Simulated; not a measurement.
## WO3: a jump of H

Level of theory: DFT PBE, scalar-relativistic, plane waves, PAW. Settings: 420 eV cutoff, 3×3×3 k-mesh, Gaussian smearing of 0.02 eV, no spin polarisation.

In a supercell of 16 host sites with charge +1, interstitial H hops to an equivalent place, moving 0.64 Å between the relaxed ends. Climbing-image nudged elastic band at fixed cell with images 0 (start) to 6 (end), the path measured over all atoms, converged to 0.05 eV/Å; the order of the saddle wasn't checked, and the small cell leaves errors of about a tenth of an eV. Zero-point motion and tunnelling, which matter for H, are left out.

Spin-orbit coupling is left out, which matters for the bands and energies of heavy elements.

Start:

```
CELL_PARAMETERS angstrom
-3.82613 3.82613 3.82613
3.82613 -3.82613 3.82613
3.82613 3.82613 -3.82613
ATOMIC_POSITIONS crystal
W 0.00133 0.48986 0.50014
W 0.48842 0.97823 0.49980
W 0.51809 0.50690 0.99986
W 0.02309 0.01411 0.00662
O 0.25014 0.72086 0.49007
O 0.69643 0.31187 0.52361
O 0.70717 0.72277 0.94144
O 0.25274 0.29394 0.05666
O 0.20602 0.47944 0.74735
O 0.74986 0.02430 0.74695
O 0.75619 0.53949 0.26066
O 0.20955 0.99310 0.26038
O 0.01967 0.78977 0.75875
O 0.45742 0.22687 0.75884
O 0.50723 0.79594 0.24657
O 0.93420 0.22184 0.24579
H 0.65652 0.43427 0.60437
```

Atom 17 jumps to (1.965, 3.163, 1.462) Å.

**Question.** Give the energy along the band and the structure at its top.

**Answer.**
```
image path (Å) E − E(0) (eV) H x (Å) H y (Å) H z (Å) force on H (eV/Å)
    0      0.00          0.000    1.462    3.163    1.861               0.00
    1      0.58          0.023    1.358    3.051    1.863               0.05
    2      1.17          0.194    1.316    3.248    1.740               0.48
    3      1.75          0.722    1.438    3.356    1.423               0.06
    4      2.24          0.188    1.778    3.255    1.331               0.57
    5      2.73          0.018    1.954    3.062    1.360               0.06
    6      3.22          0.000    1.965    3.163    1.462               0.00
```

Barrier 0.72 eV. Image 3:
```
CELL_PARAMETERS angstrom
-3.82613 3.82613 3.82613
3.82613 -3.82613 3.82613
3.82613 3.82613 -3.82613
ATOMIC_POSITIONS crystal
W 0.00121 0.49494 0.50824
W 0.49573 0.97860 0.50140
W 0.50290 0.49369 0.00321
W 0.99353 0.98463 0.99754
O 0.25610 0.77645 0.52500
O 0.71093 0.29608 0.49946
O 0.72560 0.77955 0.98822
O 0.26401 0.26432 0.00328
O 0.22442 0.52755 0.77595
O 0.75900 0.06042 0.77210
O 0.76287 0.51108 0.22072
O 0.22603 0.97480 0.22282
O 0.96696 0.77284 0.72249
O 0.49263 0.30121 0.70924
O 0.52180 0.76860 0.27171
O 0.01283 0.27005 0.27822
H 0.62440 0.37386 0.62648
```

Cost: 1 run of about 31 core-minutes, on Arm Neoverse V2 (shared hosts).